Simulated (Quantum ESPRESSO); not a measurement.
GaSe: band structure with LDA

Crystal: GaSe.

```
CELL_PARAMETERS angstrom
1.88709 1.08951 8.70470
-1.88709 1.08951 8.70470
0.00000 -2.17902 8.70470
ATOMIC_POSITIONS crystal
Se 0.57597 0.57597 0.57597
Se 0.75767 0.75767 0.75767
Ga 0.95354 0.95354 0.95354
Ga 0.04681 0.04681 0.04681
```

Measurements of this composition are mostly on another form, of space group No. 187.

| Property | Result |
| --- | --- |
| Program | Quantum ESPRESSO 7.5 |
| Task | band structure |
| Functional | LDA |
| Potentials or basis | GBRV 1.5 LDA |
| Cutoff | 762 eV |
| Density cutoff | 6095 eV |
| k mesh | 8 × 8 × 8 |
| Occupations | fermi-dirac, width 0.05 eV |
| Spin | no spin polarisation |
| Form of the LDA correlation | PZ81 |
| Mixing beta | 0.5 |
| Most SCF iterations | 120 |
| SCF threshold | 8e-10 Ry |

* Pressure: -2.2 GPa
* Largest force: 0.111 eV/Å
* Band gap on the k mesh: 1.10 eV, direct
* Band gap along the path: 1.09 eV, indirect (least direct gap 1.10 eV)

Forces in eV/Å, atoms in the order of the input:
```
Se   0.000  0.000  0.111
Se   0.000  0.000 -0.103
Ga   0.000  0.000  0.029
Ga   0.000  0.000 -0.037
```

Stress tensor (GPa, compression positive):
```
-2.36  0.00  0.00
 0.00 -2.36  0.00
 0.00  0.00 -1.83
```

Levels at the corners of the path, in eV from the valence-band top:
| point | band 21 | band 22 | band 23 | band 24 | band 25 | band 26 | band 27 | band 28 | band 29 | band 30 |
| --- | --- | --- | --- | --- | --- | --- | --- | --- | --- | --- |
| Γ | -1.03 | -1.03 | -0.97 | -0.92 | -0.92 | 1.73 | 2.36 | 4.26 | 4.26 | 5.64 |
| L | -3.53 | -2.36 | -2.14 | -2.07 | -1.75 | 1.63 | 1.92 | 4.00 | 4.05 | 5.00 |
| B1 | -4.33 | -3.92 | -2.53 | -2.00 | -1.81 | 2.11 | 2.89 | 4.25 | 5.10 | 6.32 |
| B | -4.33 | -3.92 | -2.53 | -2.00 | -1.81 | 2.11 | 2.89 | 4.25 | 5.10 | 6.32 |
| Z | -1.05 | -1.05 | -0.89 | -0.89 | -0.01 | 1.09 | 2.35 | 4.24 | 4.24 | 5.67 |
| Γ | -1.03 | -1.03 | -0.97 | -0.92 | -0.92 | 1.73 | 2.36 | 4.26 | 4.26 | 5.64 |
| X | -4.34 | -3.93 | -2.54 | -2.00 | -1.80 | 2.11 | 2.88 | 4.25 | 5.07 | 6.33 |
| Q | -4.34 | -3.93 | -2.54 | -2.00 | -1.80 | 2.11 | 2.88 | 4.25 | 5.07 | 6.33 |
| F | -3.44 | -2.40 | -2.23 | -2.09 | -1.66 | 1.56 | 1.96 | 3.77 | 4.06 | 4.85 |
| P1 | -3.46 | -2.39 | -2.20 | -2.10 | -1.69 | 1.66 | 1.90 | 3.80 | 4.12 | 4.89 |
| Z | -1.05 | -1.05 | -0.89 | -0.89 | -0.01 | 1.09 | 2.35 | 4.24 | 4.24 | 5.67 |
| L | -3.53 | -2.36 | -2.14 | -2.07 | -1.75 | 1.63 | 1.92 | 4.00 | 4.05 | 5.00 |
| P | -3.46 | -2.39 | -2.20 | -2.10 | -1.69 | 1.66 | 1.90 | 3.80 | 4.12 | 4.89 |

Run time: 11 min on 2 MPI ranks on Intel(R) Xeon(R) 6975P-C (Granite Rapids), on a shared host, peak memory 0.92 GiB a rank.
